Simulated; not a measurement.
# Structures of In$_{3}$Sb: which is lowest?

Plane-wave DFT with scalar-relativistic PAW potentials, cutoff 500 eV, Γ-centred meshes chosen by cell and gap, Gaussian smearing with energies taken to zero width. Every cell was relaxed (cell and atoms) in a run of its own, within the symmetry of its start. Functional: r2SCAN.

Relaxed structures (starts from databases or built by putting these elements on another compound's sites):
A. Pm-3m, 4 atoms in the computed cell, a = 4.786 Å; sites (symmetry × multiplicity) In 4/mm.m × 3, Sb m-3m × 1; start: database
B. Pm-3n, 8 atoms in the computed cell, a = 6.078 Å; sites (symmetry × multiplicity) In -4m.2 × 6, Sb m-3. × 2; start: built

**Question.** Rank them by energy. Could pressure change the order?

**Answer.**
```tsv
structure	group	E − E(lowest) (meV/atom)	V (Å³/atom)	gap on mesh (eV)
A	Pm-3m	0.0	27.41	0.00
B	Pm-3n	41	28.06	0.00
```

A is lowest, 41 meV/atom under B. The lowest is also the densest of these, so pressure wouldn't bring one of the others in at first order. Other structures may lie lower than all of these, and vibrations aren't counted.

Spin-orbit coupling is left out, which matters for the bands of heavy elements.

Of two timed runs behind this (r2SCAN cell relaxation; inputs of 4 to 8 atoms), the shorter needed 99 s of wall time and the longer 2.8 min, on one thread of AMD EPYC 7571 or Intel Xeon 6975P-C (Granite Rapids). The hosts were shared, and the program was a development build.
